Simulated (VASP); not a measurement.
Crystal: Zr.

```
CELL_PARAMETERS angstrom
-1.81000 1.81000 1.81000
1.81000 -1.81000 1.81000
1.81000 1.81000 -1.81000
ATOMIC_POSITIONS crystal
Zr 0.00000 0.00000 0.00000
```

This isn't the form of Zr at room conditions, which is hcp.

Base run:

* Program: VASP 6.6.1
* Functional: MS2
* Potentials or basis: VASP PAW PBE potentials, release 64 (Zr_sv)
* Cutoff: 520 eV
* k mesh: 10 × 10 × 10
* Occupations: fermi-dirac, width 0.05 eV
* Spin: no spin polarisation

Its results: pressure -4.4 GPa.

Question: After a change of settings the same cell gave: pressure -0.8 GPa. Which change was it?
A. functional from MS2 to TPSS
B. functional from MS2 to M06-L; further incar settings from ALGO = Normal; EDIFF = 1e-06; NBANDS = 12 to ALGO = Normal; EDIFF = 1e-07
C. functional from MS2 to revTPSS

Answer: B.

Caveats: the PAW data sets were made with another functional, which shifts forces and pressure a little.

Wall time of the runs: TPSS band structure, 35 s; revTPSS band structure, 39 s; MS2 band structure, 43 s; M06-L band structure, 45 s. They ran on one MPI rank of Intel Xeon 6975P-C (Granite Rapids). This isn't a like-for-like benchmark. The hosts were shared with other jobs.
